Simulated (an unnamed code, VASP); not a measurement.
**Two plane-wave programs on ZrH3**

The input INCAR:

```
SYSTEM = ZrH3
  PREC = Accurate
  ENCUT = 520
  EDIFF = 1E-7
  ISMEAR = 0
  SIGMA = 0.1
  LREAL = .FALSE.
  LASPH = .TRUE.
  NELM = 100
  ALGO = Normal
  ISIF = 2
  LWAVE = .FALSE.
  LCHARG = .TRUE.
  GGA = PS
  LELF = .TRUE.
  LVHAR = .TRUE.
  NBANDS = 16
```

The input KPOINTS:

```
regular mesh
0
G
  14 14 14
  0 0 0
```

File POSCAR:

```
ZrH3
1.0
    3.0077174617      0.0000000000      0.0000000000
    0.0000000000      3.0077174617      0.0000000000
    0.0000000000      0.0000000000      3.0077174617
Zr H
1 3
Direct
    0.0000000000      0.0000000000      0.0000000000
    0.0000000000      0.5000000000      0.5000000000
    0.5000000000      0.0000000000      0.5000000000
    0.5000000000      0.5000000000      0.0000000000
```

Input for the unnamed code:

```yaml
crystal:
  lattice:
    - [3.0077174617, 0.0, 0.0]
    - [0.0, 3.0077174617, 0.0]
    - [0.0, 0.0, 3.0077174617]
  atoms:
    - { symbol: Zr, position: [0.0, 0.0, 0.0] }
    - { symbol: H, position: [0.0, 0.5, 0.5] }
    - { symbol: H, position: [0.5, 0.0, 0.5] }
    - { symbol: H, position: [0.5, 0.5, 0.0] }
basis:
  ecutwfc: 420
kpoints:
  mp_grid: { grid: [14, 14, 14] }
hamiltonian:
  xc: pbesol
scf:
  occupations: { method: gaussian, width: 0.1 }
output:
  forces: true
  stress: true
  eigenvalues: true
```

Alike in both runs: task single point; functional PBEsol; k mesh 14 × 14 × 14; occupations gaussian, width 0.1 eV; no spin polarisation.

|  | VASP | unnamed code |
| --- | --- | --- |
| version | VASP 6.6.1 | unnamed code |
| potentials or method | VASP PAW PBE potentials, release 64 (Zr_sv, H) | scalar-relativistic, plane waves, PAW |
| plane-wave cutoff (eV) | 520 | 420 |
| valence electrons in the cell | 15 | 15 |

```tsv
	VASP	unnamed code	unnamed code less VASP
gap on the k mesh at the Fermi level (eV)	none	none	-
pressure (GPa)	12.5	12.5	-0.02
```

A gap of «none» marks a metal or a gap that the smearing closes.

Caveats: the PAW data sets were made with another functional, which shifts forces and pressure a little (VASP).

Time and hardware:

|  | unnamed code | VASP |
| --- | --- | --- |
| wall time | 11 s | not given |
| run on | 1 thread | 1 core |
| processor | not recorded | Intel Xeon Platinum 8375C (Ice Lake) |
| launch command | `dft run input.yaml --threads 1 --pin off --max-ram 1331MiB --backend cpu --events-out ev --progress --plain --runs-dir out` | `mpirun -np 1 vasp_std > vasp.out` |

Each time is that of a single run on a shared host, so it is rough. A time includes anything else that the run computed. The unnamed code was a development build.
